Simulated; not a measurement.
# NiO2 (R-3m): a series of runs

The runs below take NiO2 through single point, with PBE.

Everything below comes from runs of the program. Logs are shortened: lines on timing, memory, paths and dates and some standing lists are left out, and cuts for length are marked.

## 1. The crystal as given

Symmetry: R-3m, No. 166, trigonal system. The conventional cell has a = 2.804 Å, b = 2.804 Å, c = 20.923 Å, α = 90.00°, β = 90.00°, γ = 120.00°. Ni (site symmetry -3m) has 6 O at 1.88 Å as nearest neighbours. O (site symmetry 3m) has 3 Ni at 1.88 Å as nearest neighbours.

The cell comes from a database or a generator and needn't be the stable form of this composition.

## 2. Single point, PBE, collinear spin, ferromagnetic start

The input, input.yaml:

```yaml
crystal:
  lattice:
    - [1.4021288975, 0.8095194964, 6.9742947559]
    - [-1.4021288975, 0.8095194964, 6.9742947559]
    - [0.0, -1.6190389928, 6.9742947559]
  atoms:
    - { symbol: Ni, position: [0.0, 0.0, 0.0], spin: 1.0 }
    - { symbol: O, position: [0.378789, 0.378789, 0.378789] }
    - { symbol: O, position: [0.621211, 0.621211, 0.621211] }
hamiltonian:
  xc: pbe
  pseudopotentials: { kind: paw }
magnetization:
  spin_polarized: true
kpoints:
  mp_grid: { grid: [11, 11, 11] }
scf:
  occupations: { method: gaussian, width: 0.027 }
output:
  forces: true
  stress: true
  eigenvalues: true
  write_density: true
  write_potential: true
  elf: true
  volumetric_format: npy
```

Potentials or basis: built-in PAW.

Launch:

```console
$ dft run input.yaml --threads 2 --pin off --max-ram 5632MiB --backend cpu --events-out ev --progress --plain --runs-dir out
```

What it wrote:

```text
Warning: RAYON_NUM_THREADS=2 ignored (pool sized by the plan → 2); use --threads N
basis.fft_grid_basis auto: the FFT boxes are laid along the combinations [[1, -1, 0], [0, 1, 0], [0, -1, 1]] of the cell's own vectors, 2.804, 7.160 and 2.804 Å long. The dense box has 20×48×20 points. Along the cell's own vectors, as sized, it would have 48×48×48, 5.76 times as many. Of the 12 symmetry operations that the crystal satisfies within crystal.symmetry.tolerance (time reversal apart; of a slab, those that keep its plane) the dense box along the cell's own vectors carries 12, and the one as laid loses 8 of those. basis.fft_grid_basis: typed keeps the cell's own vectors: state it where this run's energies or levels are differenced outside the engine with another run's, or held beside a run that keeps those vectors. Those combinations have planes normal to reciprocal vector 3, as the cell's own vectors have. Each planar average written beside output.write_density, output.write_potential has a row for each plane of the box: 20. The volumetric files lie along those combinations, not along the cell's own vectors: a cube or XSF file states them, and fields.json those of NumPy files.
Engine: dft, x86_64-unknown-linux-gnu
Pseudopotentials: kind: paw
Pseudopotential: Ni, paw, valence charge 18, recommended cutoff 420 eV (normal), Ni.paw
Pseudopotential: O, paw, valence charge 6, recommended cutoff 420 eV (normal), O.paw
Functional definition: PBE
  parameter kappa = 0.804
  parameter beta = 0.06672455060314922
  exchange = pbe_x(kappa = kappa, mu = beta*pi^2/3)
  correlation = pbe_c(beta = beta)
Crystal: 3 atoms, lattice volume = 47.497 Å³
Basis set: ecut = 420 eV, 941 PW (Γ), FFT grids on a1−a2, a2, −a2+a3, exchange–correlation on 40×96×40 points (8 copies of the dense FFT grid, shifted against one another)
Bands: 20, of which v1, the nominal top of the filled ones, is band 15 counted from 1 (14 counted from 0)
Symmetry: 12 space group operations
Space group: R-3m (ITA 166), of the structure as read, at distance tolerance 3.6e-5 Å
Magnetic group: BNS 166.97 (UNI 1327), of the structure as read, at distance tolerance 3.6e-5 Å
k-points: 146 of 1331
Non-local potential: Ni, projectors of the file, l = 0: 3, l = 1: 2, l = 2: 3, l = 3: 1
Non-local potential: O, projectors of the file, l = 0: 2, l = 1: 2, l = 2: 1
PAW form: soft (Blöchl's): semilocal exchange-correlation on the pseudo side does not see the compensation charge
PAW one-centre angular grid: Ni, 590 points (default); XC on 64 Gauss nodes
PAW one-centre angular grid: O, 110 points (default); XC on 64 Gauss nodes
Initial density: superposition of atomic densities (chi_scale 0.1, normalization cell, long waves kept (reshape's long-wave potential 0.55 eV rms))
Starting moments: Σ|m| = 1 μB on 1 of 3 sites
Initial wavefunctions: pseudopotential atomic-orbital guess
Functional: x = pbe(κ = 0.804, μ = 0.2195149727645171), c = pbe(β = 0.06672455060314922)
SCF iter   1: F=—  HF=-6971.003980 eV  |F-HF|=—  |Δ(HF+E_count)|=         —  Δρ=1.34e-1 (↑4.10e-2 ↓1.34e-1)  dr2=8.78e0  dr2_m=1.80e0  M=0.000 μB ∫|m|=0.115 μB  β_m=0.30  ethr=3.10e-3  ⟨swp⟩=6.5  Hψ=29360  notcnv=0
Mixer restart at iter 1: flushing history
preconditioner: auto → none  [insulator: Δε(μ)=1.254 eV  Ē_g=13.728 eV  σ=0.027 eV  W_gap=1.00  n_scr=4 (ndim 8)  ℏωp=25.3 eV  f_vac=0.405  D(μ)=0.00/eV (n_scr^D=0)  ε∞_Penn≈4.4]
SCF iter   2: F=—  HF=-6972.834302 eV  |F-HF|=—  |Δ(HF+E_count)|=    1.83e0  Δρ=1.04e-1 (↑1.04e-1 ↓4.27e-2)  dr2=3.99e0  dr2_m=9.41e-1  M=0.000 μB ∫|m|=0.082 μB  β_m=0.27  ethr=3.10e-3  ⟨swp⟩=3.7  Hψ=15902  notcnv=0  defer=292
SCF iter   3: F=—  HF=-6971.453396 eV  |F-HF|=—  |Δ(HF+E_count)|=    1.38e0  Δρ=5.19e-2 (↑3.70e-2 ↓5.19e-2)  dr2=3.98e-1  dr2_m=6.44e-1  M=0.000 μB ∫|m|=0.082 μB  β_m=0.36  ethr=3.10e-3  ⟨swp⟩=3.5  Hψ=13549  notcnv=0  defer=292
SCF iter   4: F=—  HF=-6971.696624 eV  |F-HF|=—  |Δ(HF+E_count)|=   2.43e-1  Δρ=1.80e-2 (↑1.18e-2 ↓1.80e-2)  dr2=4.53e-2  dr2_m=8.04e-2  M=0.000 μB ∫|m|=0.041 μB  β_m=0.44  ethr=1.33e-3  ⟨swp⟩=2.3  Hψ=9596  notcnv=0  defer=292
SCF iter   5: F=—  HF=-6971.756211 eV  |F-HF|=—  |Δ(HF+E_count)|=   5.96e-2  Δρ=2.40e-3 (↑2.07e-3 ↓2.40e-3)  dr2=4.38e-4  dr2_m=1.96e-3  M=0.000 μB ∫|m|=0.017 μB  β_m=0.72  ethr=1.51e-4  ⟨swp⟩=2.8  Hψ=10510  notcnv=0  defer=292
SCF iter   6: F=—  HF=-6971.759742 eV  |F-HF|=—  |Δ(HF+E_count)|=   3.53e-3  Δρ=1.24e-3 (↑7.48e-4 ↓1.24e-3)  dr2=1.22e-3  dr2_m=3.40e-5  M=0.000 μB ∫|m|=0.004 μB  β_m=0.70  ethr=1.46e-6  ⟨swp⟩=2.4  Hψ=12127  notcnv=0  defer=292
SCF iter   7: F=—  HF=-6971.759611 eV  |F-HF|=—  |Δ(HF+E_count)|=   1.31e-4  Δρ=3.43e-4 (↑1.20e-4 ↓3.43e-4)  dr2=7.49e-5  dr2_m=6.45e-6  M=0.000 μB ∫|m|=0.002 μB  β_m=0.79  ethr=1.46e-6  ⟨swp⟩=2.0  Hψ=9105  notcnv=0  defer=292
SCF iter   8: F=—  HF=-6971.759562 eV  |F-HF|=—  |Δ(HF+E_count)|=   4.86e-5  Δρ=1.19e-4 (↑9.84e-5 ↓1.19e-4)  dr2=9.03e-6  dr2_m=6.96e-7  M=0.000 μB ∫|m|=0.001 μB  β_m=0.69  ethr=2.50e-7  ⟨swp⟩=2.1  Hψ=9251  notcnv=0  defer=292
SCF iter   9: F=—  HF=-6971.759558 eV  |F-HF|=—  |Δ(HF+E_count)|=   3.53e-6  Δρ=5.01e-5 (↑5.01e-5 ↓2.72e-5)  dr2=2.06e-6  dr2_m=1.41e-7  M=0.000 μB ∫|m|=0.000 μB  β_m=0.85  ethr=3.01e-8  ⟨swp⟩=2.5  Hψ=10229  notcnv=0  defer=292
SCF iter  10: F=—  HF=-6971.759559 eV  |F-HF|=—  |Δ(HF+E_count)|=   8.12e-7  Δρ=2.49e-5 (↑2.49e-5 ↓1.26e-5)  dr2=4.90e-7  dr2_m=1.89e-8  M=0.000 μB ∫|m|=0.000 μB  β_m=0.75  ethr=6.87e-9  ⟨swp⟩=2.2  Hψ=7714  notcnv=0  defer=292
SCF iter  11: F=—  HF=-6971.759559 eV  |F-HF|=—  |Δ(HF+E_count)|=   5.79e-8  Δρ=1.71e-5 (↑1.41e-5 ↓1.71e-5)  dr2=3.33e-7  dr2_m=1.16e-9  M=0.000 μB ∫|m|=0.000 μB  β_m=0.56  ethr=1.63e-9  ⟨swp⟩=2.2  Hψ=9453  notcnv=0  defer=292
SCF iter  12: F=—  HF=-6971.759559 eV  |F-HF|=—  |Δ(HF+E_count)|=   3.84e-8  Δρ=7.82e-6 (↑6.16e-6 ↓7.82e-6)  dr2=6.48e-8  dr2_m=3.53e-10  M=0.000 μB ∫|m|=0.000 μB  β_m=0.78  ethr=1.11e-9  ⟨swp⟩=1.0  Hψ=5840  notcnv=0  defer=292
SCF iter  13: F=—  HF=-6971.759559 eV  |F-HF|=—  |Δ(HF+E_count)|=   8.53e-9  Δρ=1.56e-6 (↑1.21e-6 ↓1.56e-6)  dr2=2.61e-9  dr2_m=1.89e-11  M=0.000 μB ∫|m|=0.000 μB  β_m=0.72  ethr=2.16e-10  ⟨swp⟩=2.1  Hψ=6782  notcnv=0  defer=292
SCF iter  14: F=-6971.759559 eV  HF=-6971.759559 eV  |F-HF|=9.82e-11  |Δ(HF+E_count)|=  1.98e-10  Δρ=3.02e-7 (↑3.02e-7 ↓2.56e-7)  dr2=1.09e-10  dr2_m=1.09e-12  M=0.000 μB ∫|m|=0.000 μB  ethr=8.70e-12  ⟨swp⟩=12.7  Hψ=40627  notcnv=0
SCF 1 converged in 14 iterations: F = -6971.759559 eV  dr2 = 1.09e-10
WARN: the starting moments were not kept: the SCF closed with an absolute magnetisation of 6.7e-7 μB, where they sum to 1 μB in size (1 site). That is at most 0.1 of that sum. Measured as dr2_m measures the in/out step, that magnetisation stands 1.8e-13 eV from none, at or under the dr2_threshold of 1.0e-7 eV: it is no larger than a step whose dr2_m would equal this threshold. The system may hold no moment; this SCF shows only that its start led to no more than that. To try another start: raise the starting moments (crystal.atoms[].spin, magnetization.per_species, magnetization.initial_magnetization, or on a non-collinear deck that types none of these the spinor_matrix: blocks that start its atoms; where the total moment is fixed, keep their sum and leave initial_magnetization as it is; typed ones take the place of any that the run laid by itself, positive ones on a crystal's lanthanoids without a Hubbard term where scf.initial_density.shell_occupations: [] is typed) or, if the notice of its spin-set hold's release reads "site moments contracting" or "site moments show no strong build", lengthen the hold (scf.mixing.spin_hold: { on: { confirm: 4 } }). Each may lead to a state that holds a moment. A second SCF, from the converged charge density, with the starting moments and any scf.initial_density.shell_occupations laid on it anew, would have followed, and was not run: the deck does not ask for one (magnetization.retry_lost_moments is false, the default). To let it run, set magnetization.retry_lost_moments: true and run the deck again, where that key's refused combinations let it; where memory then withholds it, that run's warning says so.
WARN: The output density's exchange-correlation potential varies sharply where the density is thin. Do not read a vacuum level from v_tot or v_xc, or from such a field of the output density. On a cell that repeats whose density bears no net charge and no dipole along the vacuum's axis use v_es (v_loc + v_h of the components); under efield.dipole_correction with no amplitude use v_es + v_field, which holds any external_charges[].barrier, or the levels of the report's work_function block, which leave it out; under a non-zero efield.amplitude the vacuum is tilted and has no level; on a cell that repeats and bears such a dipole with no correction it is tilted too, and efield.dipole_correction with no amplitude gives each side of its ramp a level where efield: is served; in a cell that repeats whose density bears a net charge (total_charge, or a fill off its count) it is curved and has none; of a slab under crystal.periodic whose density bears no net charge use v_es, which has a level on each side, short of where the two are joined; of another it falls or rises all the way out and has none; of a slab beside external_charges read slab_vacuum_level instead, which it has where they leave it neutral. The grid or the basis barely resolves most such structure, and the values can differ between equally converged runs; as a rule a tighter scf.convergence.dr2_threshold does not remove it. Where the density itself ripples (under the LDA too) a higher basis.ecutwfc lessens it. The files hold the spikes' plane waves up to the density's cutoff. Files: v_tot_of_output_density and the like, and their columns of v_z.tsv (output.write_potential); v_xc_of_output_density and the like, and their columns of v_comp_z.tsv (output.write_potential_components). Measured: with its Gaussian average of σ = 0.25 Å subtracted twice, the exchange-correlation potential is over 0.1 eV at 1672 of the grid points where the equally averaged density (valence and model cores) is under 1e-3 e/Å³, and 1.77 eV at the most among them, at an averaged density of 9.4e-4 e/Å³. The input density's (outcome.potential() and, of a run that writes arrays, v_tot and v_xc) is over 0.1 eV, so measured, at 1672 points of its own thin density, 1.77 eV at the most. See output.write_potential in the manual, Limitations
SCF converged after 14 iterations
Magnetization: 0.0000 μB (15.0000 up, 15.0000 down)
Absolute magnetization: 0.0000 μB (∫|ρ↑−ρ↓|, with the PAW one-centre terms)
Spin contamination: 0.0000 ħ² per cell (⟨S²⟩ above its minimum at these occupations)
Per-site moments (μB) at R_I (Å): [(1.573283896445941e-7, 0.7745569663953489), (-1.446450736408775e-7, 0.7745569663953489), (-1.4464507358603145e-7, 0.7745569663953493)]
Free energy (F): -6971.759559 eV
Harris-Foulkes:  -6971.759559 eV  (|F-HF|=9.82e-11)
Internal energy: -6971.759559 eV  (E = F + TS)
E sigma→0 (E₀):  -6971.759559 eV
Fermi energy:    2.565875 eV
--- Per-component energies (eV) ---
  E_band       = -658.410297
  E_kinetic    = 623.188604
  E_local      = -9968.123993  (includes V_loc(G=0)·N_el)
  E_nonlocal   = 722.025459
  E_hartree    = 4417.810427
  E_xc         = -230.894022
  E_vxc        = -295.697894  (∫ρ·V_xc dr)
  E_paw        = -1934.102688  (= ΣΔE_a)
  E_vpaw       = -575.427327  (= ΣTr[D̂ρ^β])
  E_aug_tail   = 0.004772  (compensation charges beyond the density's cutoff)
  E_ewald      = -601.668119
  E_smearing   = -0.000000  (= −TS)
  E_closure    = 0.000000  (closes the sum)
  Σ components = -6971.759559   (vs F -6971.759559, Δ=0.00e0)
--- Forces (eV/Å), atoms counted from 1 ---
  atom   1  Ni     0.00000000     0.00000000     0.00000000
  atom   2  O      0.00000000    -0.00000000    -0.02888090
  atom   3  O      0.00000000     0.00000000     0.02888090
  max |Σ_I F_I| component: 1.97e-31 eV/Å
--- Stress (GPa, compression-positive) ---
        1.394452       0.000000       0.000000
        0.000000       1.394452      -0.000000
        0.000000      -0.000000      -0.212308
  P = ⅓ Tr σ = 0.8589 GPa (8.589 kbar)
--- Band table (eV; the first three rows and the last of 292) ---
  k-point 0 ↑: bands = ["-102.1021", "-62.5299", "-62.5299", "-62.2657", "-17.3960", "-15.1375", "-3.3094", "-3.3094", "-3.3053", "-0.0107", "-0.0107", "0.7371", "1.0367", "1.0367", "1.8065", "4.3334", "4.3334", "8.8218", "12.3302", "12.4484"]
  k-point 1 ↑: bands = ["-102.1018", "-62.5338", "-62.5309", "-62.2651", "-17.2896", "-15.1401", "-3.3778", "-3.2425", "-3.1932", "-0.3476", "-0.2292", "0.8389", "0.9441", "1.1871", "1.8846", "4.0636", "4.2727", "9.1072", "12.5343", "12.8062"]
  k-point 2 ↑: bands = ["-102.1008", "-62.5443", "-62.5334", "-62.2636", "-16.9898", "-15.1522", "-3.5053", "-3.0629", "-2.8909", "-1.2239", "-0.6041", "0.6890", "1.2656", "1.3371", "1.8618", "3.4927", "4.1585", "9.8526", "13.1252", "13.6281"]
  k-point 145 ↓: bands = ["-102.1018", "-62.5338", "-62.5309", "-62.2651", "-17.2893", "-15.1408", "-3.3789", "-3.2425", "-3.1804", "-0.3476", "-0.2292", "0.8236", "0.9101", "1.1870", "1.9032", "4.0610", "4.2727", "9.7610", "10.8110", "13.8205"]
```

Wall time 31 s (2 threads of Intel Xeon at 2.50GHz (Skylake/Cascade Lake), shared host); peak memory 0.52 GiB.

Results:

| Quantity | Value |
| --- | --- |
| Free energy | -6971.7596 eV |
| Pressure | 0.9 GPa |
| Largest force | 0.029 eV/Å |
| Band gap on the k mesh | 1.32 eV, indirect (least direct gap 1.58 eV) |
| Net moment | 0.00 μB per cell |
| Absolute moment | 0.00 μB per cell |

Forces in eV/Å, atoms in the order of the input:
```
Ni   0.000  0.000  0.000
O    0.000  0.000 -0.029
O    0.000  0.000  0.029
```

Caveat: odd divisions of the mesh miss points on the zone boundary, where band edges often lie, so the gap on the mesh can be too wide; the pressure holds a Pulay correction of +0.6 GPa for the finite cutoff; the starting moments weren't kept.

## 3. Single point, PBE, collinear spin, ferromagnetic start

input.yaml, as its differences from that of step 2:

```diff
@@ -17,3 +17,3 @@
 scf:
-  occupations: { method: gaussian, width: 0.027 }
+  occupations: { method: gaussian, width: 0.028 }
 output:
@@ -22,5 +22 @@
   eigenvalues: true
-  write_density: true
-  write_potential: true
-  elf: true
-  volumetric_format: npy
```

Potentials or basis: built-in PAW.

Launch:

```console
$ dft run input.yaml --threads 2 --pin off --max-ram 5632MiB --backend cpu --events-out ev --progress --plain --runs-dir out
```

What it wrote:

```text
Warning: RAYON_NUM_THREADS=2 ignored (pool sized by the plan → 2); use --threads N
basis.fft_grid_basis auto: the FFT boxes are laid along the combinations [[1, 0, -1], [0, 1, -1], [0, 0, 1]] of the cell's own vectors, 2.804, 2.804 and 7.160 Å long. The dense box has 20×20×48 points. Along the cell's own vectors, as sized, it would have 48×48×48, 5.76 times as many. Of the 12 symmetry operations that the crystal satisfies within crystal.symmetry.tolerance (time reversal apart; of a slab, those that keep its plane) the dense box along the cell's own vectors carries 12, and the one as laid loses 8 of those. basis.fft_grid_basis: typed keeps the cell's own vectors: state it where this run's energies or levels are differenced outside the engine with another run's, or held beside a run that keeps those vectors.
[... 7 set-up lines as earlier in the session ...]
[... 66 lines left out ...]
  max |Σ_I F_I| component: 4.93e-31 eV/Å
--- Stress (GPa, compression-positive) ---
        1.394464       0.000000       0.000000
        0.000000       1.394464      -0.000000
        0.000000      -0.000000      -0.212301
  P = ⅓ Tr σ = 0.8589 GPa (8.589 kbar)
--- Band table (eV; the first three rows and the last of 292) ---
  k-point 0 ↑: bands = ["-102.1021", "-62.5299", "-62.5299", "-62.2657", "-17.3960", "-15.1375", "-3.3094", "-3.3094", "-3.3053", "-0.0107", "-0.0107", "0.7371", "1.0367", "1.0367", "1.8065", "4.3334", "4.3334", "8.8218", "12.3302", "12.4484"]
  k-point 1 ↑: bands = ["-102.1018", "-62.5338", "-62.5309", "-62.2651", "-17.2896", "-15.1401", "-3.3778", "-3.2425", "-3.1932", "-0.3476", "-0.2292", "0.8389", "0.9441", "1.1871", "1.8846", "4.0635", "4.2727", "9.1072", "12.5343", "12.8063"]
  k-point 2 ↑: bands = ["-102.1008", "-62.5443", "-62.5334", "-62.2636", "-16.9898", "-15.1522", "-3.5053", "-3.0629", "-2.8909", "-1.2239", "-0.6041", "0.6890", "1.2656", "1.3371", "1.8618", "3.4927", "4.1585", "9.8526", "13.1252", "13.6281"]
  k-point 145 ↓: bands = ["-102.1018", "-62.5338", "-62.5309", "-62.2651", "-17.2893", "-15.1408", "-3.3789", "-3.2425", "-3.1804", "-0.3476", "-0.2292", "0.8236", "0.9101", "1.1870", "1.9032", "4.0610", "4.2727", "9.7610", "10.8110", "13.8205"]
```

Run time: 33 s. Hardware: 2 threads of Intel Xeon at 2.50GHz (Skylake/Cascade Lake), shared host; peak memory 0.51 GiB.

What came out:

| Item | Value |
| --- | --- |
| Free energy | -6971.7596 eV |
| Pressure | 0.9 GPa |
| Largest force | 0.029 eV/Å |
| Band gap on the k mesh | 1.32 eV, indirect (least direct gap 1.58 eV) |
| Net moment | 0.00 μB per cell |
| Absolute moment | 0.00 μB per cell |

Forces on the atoms (eV/Å):
```
Ni   0.000  0.000  0.000
O    0.000  0.000 -0.029
O    0.000  0.000  0.029
```

Caveat: odd divisions of the mesh miss points on the zone boundary, where band edges often lie, so the gap on the mesh can be too wide; the pressure holds a Pulay correction of +0.6 GPa for the finite cutoff; the starting moments weren't kept.
